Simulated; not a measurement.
KLuC2O6 — quadrupolar parameters

The cell is a Materials Project structure (computed, not necessarily an observed phase).

Space group C2/c (No. 15); a = 8.4617, b = 9.3999, c = 6.8625 Å, β = 110.77°.

| site | Wyckoff | site symmetry | x | y | z |
| --- | --- | --- | --- | --- | --- |
| K | 4e | 2 | 0.5000 | 0.1203 | 0.7500 |
| Lu | 4e | 2 | 0.5000 | 0.5955 | 0.7500 |
| C | 8f | 1 | 0.2319 | 0.8776 | 0.7560 |
| O9 | 8f | 1 | 0.3325 | 0.7722 | 0.7788 |
| O13 | 8f | 1 | 0.2656 | 0.9843 | 0.8835 |
| O17 | 8f | 1 | 0.5832 | 0.3822 | 0.6043 |

One atom of each set is listed; the run and its k-mesh use a cell of 20 atoms with edges of 6.32, 6.32, 6.86 Å.

All values are calculated (DFT, r2SCAN, plane waves and PAW, scalar-relativistic, 500 eV cutoff, Γ-centred 4×4×4 k-points, Fermi–Dirac smearing 0.02 eV), not measured.

Conventions: |V_zz| ≥ |V_yy| ≥ |V_xx|, η = (V_xx − V_yy)/V_zz, C_Q = eQV_zz/h.

⁴¹K: I = 3/2, Q = 73.40 mb; ¹⁷⁵Lu: I = 7/2, Q = 3490 mb; ¹⁷O: I = 5/2, Q = -25.58 mb. Q values from Pyykkö, Mol. Phys. 116, 1328 (2018).

| site | atoms | first shell | V_zz (10²¹ V/m²) | η | C_Q (MHz) |
| --- | --- | --- | --- | --- | --- |
| K | 2 | 10 O at 2.77–3.20 Å; also 6 C at 3.11–3.34 Å, 2 O at 3.60 Å | 0.85 | 0.67 | 1.51 |
| Lu | 2 | 8 O at 2.24–2.45 Å | -9.67 | 0.70 | -816 |
| C | 4 | 3 O at 1.28–1.32 Å | 2.80 | 0.24 | – |
| O9 | 4 | 1 C at 1.28 Å, 1 Lu at 2.24 Å, angle 168°; also 2 K at 3.10–3.20 Å | -13.12 | 0.97 | 8.11 |
| O13 | 4 | 1 C at 1.29 Å; also 1 Lu at 2.35 Å, 2 K at 2.77 Å | 11.50 | 0.86 | -7.11 |
| O17 | 4 | 1 C at 1.32 Å, 2 Lu at 2.29–2.45 Å; also 1 K at 2.84 Å | 12.78 | 0.56 | -7.90 |

At C V_zz stands upright on the plane through its three neighbours (within 2°). At O17 V_zz points along its shortest bond, to C (within 4°).

C has no stable isotope with a ground-state quadrupole moment in the table, so no C_Q is given.

At this cell the principal stresses reach 5 GPa in size with r2SCAN, which can matter for small gradients. The largest force is 1.0 eV/Å, so the atoms aren't at the calculated equilibrium and relaxing them would move these values. Without spin–orbit coupling the gradients at and beside Lu can be off by some per cent, at some sites by more. Where η is near 1 the sign of V_zz means little.

The run took 2.4 min of wall time (2.4 min of CPU time) and 1.3 GiB at its peak, on 1 thread of Arm Neoverse V1 (aarch64; 8 cores open to the job, memory cap 2.5 GiB, no GPU), a shared host with a load of 0.8 a core.
